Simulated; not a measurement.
**Li2TiGeO5, one structure, two calculations**

Cell: a computed structure from the Materials Project (it need not be an observed phase), atoms as given.

```cif
data_Li2TiGeO5
_symmetry_space_group_name_H-M 'P4/nmm:1'
_symmetry_Int_Tables_number 129
_cell_length_a 6.6593
_cell_length_b 6.6593
_cell_length_c 4.5525
_cell_angle_alpha 90.000
_cell_angle_beta 90.000
_cell_angle_gamma 90.000
loop_
_atom_site_label
_atom_site_type_symbol
_atom_site_symmetry_multiplicity
_atom_site_Wyckoff_symbol
_atom_site_fract_x
_atom_site_fract_y
_atom_site_fract_z
Li Li 4 e 0.7500 0.2500 0.5000
Ti Ti 2 c 0.0000 0.5000 0.1044
Ge Ge 2 a 0.5000 0.5000 0.0000
O9 O 8 i 0.5000 0.7136 0.7685
O11 O 2 c 0.5000 0.0000 0.2726
```

One atom of each set is listed.

First run. Level of theory: DFT, PBE, plane waves and PAW, scalar-relativistic, 420 eV cutoff, Γ-centred 3×3×5 k-points, Fermi–Dirac smearing 0.02 eV.

```csv
site,V_zz (10²¹ V/m²),η
Li,0.25,0.04
Ti,1.09,0.00
Ge,0.37,0.00
O9,9.18,0.20
O11,-1.55,0.00
```

Second run. The same atoms and settings, except that the functional is r2SCAN and the cutoff is 500 eV.

Problem. Given the first result, estimate the second.

Solution. 

```csv
site,V_zz,η,change of V_zz
Li,0.25,0.04,0.00
Ti,1.26,0.00,+0.17
Ge,0.36,0.00,-0.01
O9,9.19,0.22,+0.01
O11,-1.35,0.00,+0.20
```

The largest change of V_zz is on O11, from -1.55 to -1.35. In per cent, |V_zz| changes by +16 on Ti, -13 to 0 on O (all sites that start above 0.5).

With these PAW files V_zz is typically within 2 to 3 % of all-electron values, but misses above 10 % occur on Li.
For the first run: The largest force is 0.3 eV/Å, so the atoms aren't at the calculated equilibrium and relaxing them would move these values.
For the second run: At this cell the r2SCAN pressure is -6 GPa, so with r2SCAN the cell would shrink if it were relaxed. The entry's cell may itself be off. The largest force is 0.6 eV/Å, so the atoms aren't at the calculated equilibrium and relaxing them would move these values.

Of two timed runs behind this (inputs of 18 atoms), the shorter took 17 s of wall time and the longer 31 s, on one thread of Arm Neoverse V2. Launch command: `dft run input.yaml --threads 1 --pin off --max-ram 2560MiB --backend cpu --events-out ev --progress --plain --runs-dir out`. The hosts were shared, and the program was a development build.
